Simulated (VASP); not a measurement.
The system is DyCu.

```
Dy Cu
1.0
     3.46000    0.00000    0.00000
     0.00000    3.46000    0.00000
     0.00000    0.00000    3.46000
Dy Cu
1 1
Direct
  0.50000 0.50000 0.50000
  0.00000 0.00000 0.00000
```

- Program: VASP 6.6.1
- Task: relaxation of cell and atoms
- Functional: HSEsol
- Potentials or basis: VASP PAW PBE potentials, release 64 (Dy_3, Cu), 4f in core
- Cutoff: 600 eV
- k mesh: 4 × 4 × 4
- Occupations: methfessel-paxton, width 0.1 eV
- Spin: collinear spin, zero start
- Starting moments: [0.0, 0.0] μB

At the start: pressure -4.3 GPa; volume 20.71 Å³/atom.

Where does the relaxation end?

Over 3 steps the energy falls by 15.5 meV/atom and the volume is 19.57 Å³/atom (-5.5 %); space group Pm-3m (No. 221, to 0.05 Å); moment 0.00 μB per cell.

Step by step:
| step | energy change (eV) | largest force (eV/Å) | pressure (GPa) | volume (Å³) |
| --- | --- | --- | --- | --- |
| 1 | 0.0000 | 0.0000 | -4.26 | 41.42 |
| 2 | -0.0256 | 0.0000 | 2.01 | 38.21 |
| 3 | -0.0309 | 0.0000 | -0.11 | 39.14 |

Final structure:
```xyz
2
Lattice="3.3953 0.0000 0.0000 0.0000 3.3953 0.0000 0.0000 0.0000 3.3953" Properties=species:S:1:pos:R:3 pbc="T T T"
Dy    1.6976    1.6976    1.6976
Cu    0.0000    0.0000    0.0000
```

Caveat: the k mesh is coarse (spacing up to 0.45 Å⁻¹), so the values aren't converged, least of all with exact exchange; the magnetic or orbital state may not be the lowest; the PAW data sets were made with another functional, which shifts forces and pressure a little.

The HSEsol cell relaxation behind this (2 atoms in its input) took 17 min on one MPI rank of Intel Xeon Platinum 8488C (Sapphire Rapids). Launch command: `mpirun -np 1 vasp_std > vasp.out`. The host was shared, so the time is rough.
